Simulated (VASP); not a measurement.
## WS2: relaxation of cell and atoms with PBEsol

WS2, a slab with vacuum:

```
W S
1.0
     3.18295    0.00000    0.00000
    -1.59148    2.75652    0.00000
     0.00000    0.00000   28.53222
W S
3 6
Direct
  0.66667 0.33333 0.43436
  0.66667 0.33333 0.88553
  0.00000 0.00000 0.65929
  0.66667 0.33333 0.60463
  0.00000 0.00000 0.37971
  0.00000 0.00000 0.83085
  0.66667 0.33333 0.71395
  0.00000 0.00000 0.48903
  0.00000 0.00000 0.94019
```

```yaml
Program: VASP 6.6.1
Task: relaxation of cell and atoms
Functional: PBEsol
Potentials_or_basis: VASP PAW PBE potentials, release 64 (W_sv, S)
Cutoff: 600 eV
k_mesh: 8 × 8 × 1
Occupations: gaussian, width 0.02 eV
Spin: no spin polarisation
Ladder: gaps
Further_INCAR_settings: ALGO = Normal; EDIFF = 1e-07; IBRION = 2; EDIFFG = -0.02; NSW = 40; ISIF = 3
```

The relaxed volume is 27.27 Å³/atom and the relaxed cell is a = 3.147 Å, b = 3.147 Å, c = 28.610 Å, α = 90.00°, β = 90.00°, γ = 120.00°. The space group after relaxing (to 0.05 Å) is P-6m2 (No. 187), the energy gained by relaxing is 4.4 meV/atom and the ionic steps are 5. The largest force after relaxing is 0.013 eV/Å. The band gap on the k mesh is 1.56 eV, indirect (least direct gap 2.35 eV).

Forces in eV/Å, atoms in the order of the input:
```
W    0.000  0.000  0.005
W    0.000  0.000 -0.004
W    0.000  0.000  0.000
S    0.000  0.000 -0.009
S    0.000  0.000 -0.006
S    0.000  0.000 -0.013
S    0.000  0.000  0.012
S    0.000  0.000  0.011
S    0.000  0.000  0.004
```

The path:
| step | energy change (eV) | largest force (eV/Å) | pressure (GPa) | volume (Å³) |
| --- | --- | --- | --- | --- |
| 1 | 0.0000 | 0.1007 | -1.79 | 250.34 |
| 2 | 0.0420 | 0.6727 | 3.54 | 239.25 |
| 3 | -0.0310 | 0.2027 | 0.19 | 245.89 |
| 4 | -0.0381 | 0.0743 | -0.12 | 245.21 |
| 5 | -0.0396 | 0.0132 | -0.03 | 245.42 |

Final structure:
```
CELL_PARAMETERS angstrom
3.14723 0.00000 0.00000
-1.57362 2.72558 0.00000
0.00000 0.00000 28.60982
ATOMIC_POSITIONS crystal
W 0.66667 0.33333 0.43436
W 0.66667 0.33333 0.88553
W 0.00000 0.00000 0.65929
S 0.66667 0.33333 0.60448
S 0.00000 0.00000 0.37959
S 0.00000 0.00000 0.83072
S 0.66667 0.33333 0.71410
S 0.00000 0.00000 0.48917
S 0.00000 0.00000 0.94030
```

Levels at points of the mesh, in eV from the valence-band top:
| k point | band 36 | band 37 | band 38 | band 39 | band 40 | band 41 | band 42 | band 43 |
| --- | --- | --- | --- | --- | --- | --- | --- | --- |
| (0.00, 0.00, 0.00) | -1.90 | -0.74 | -0.32 | 0.00 | 2.63 | 2.63 | 2.64 | 2.64 |
| (0.50, 0.00, 0.00) | -1.50 | -1.36 | -1.32 | -1.29 | 2.65 | 2.66 | 2.67 | 2.98 |

Run time: 6.8 min on 4 MPI ranks on Intel(R) Xeon(R) Platinum 8259CL CPU @ 2.50GHz (Skylake/Cascade Lake), with other jobs on the host, peak memory 0.55 GiB a rank.

Caveat: the PAW data sets were made with another functional, which shifts forces and pressure a little; spin-orbit coupling is left out, which moves the levels of the heavy elements; without dispersion, layers of such crystals drift apart on relaxing, which shifts levels and gaps; volumes and pressures include the vacuum.
